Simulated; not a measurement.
YIn3, DFT, PBEsol, PAW with the program's default frozen-core files, scalar-relativistic, run on 1 thread of Arm Neoverse V2 on a shared host.

The cell is COD entry 1539399, as deposited and not checked against the literature; nothing was relaxed. The listed cell was then made from it by scaling, straining or moving an atom.

Command: `dft run input.yaml --threads 1 --pin off --max-ram 4096MiB --backend cpu --events-out ev --progress --plain --runs-dir out`

```yaml
crystal:
  lattice:
    - [4.646, 0.0, 0.0]
    - [0.0, 4.646, 0.0]
    - [0.0, 0.0, 4.6]
  atoms:
    - { symbol: "Y", position: [0.0, 0.0, 0.0] }
    - { symbol: In, position: [0.0, 0.5, 0.5] }
    - { symbol: In, position: [0.5, 0.0, 0.5] }
    - { symbol: In, position: [0.5, 0.5, 0.0] }
kpoints:
  mp_grid: { grid: [8, 8, 8] }
scf:
  occupations: { method: fermi_dirac, width: 0.08 }
hamiltonian:
  xc: pbesol
  pseudopotentials: { kind: paw }
output:
  forces: true
  stress: true
  eigenvalues: true
  efg: { contact_densities: true }
```

Q: How large is the problem that the program sets up?

A: 75 irreducible k-points, 1935 plane waves at Γ, 30 bands.

Q: About how long does it take, and how much memory does it use?

A: 11 s of wall time for 6 SCF iterations, with a peak of 0.49 GiB. Times on shared machines scatter by tens of per cent.

Q: And the same cell and mesh by crystal-made all-electron datasets, asked for forces, stress, eigenvalues, efg, on the same hardware?

A: 25 s, peak memory 0.73 GiB.
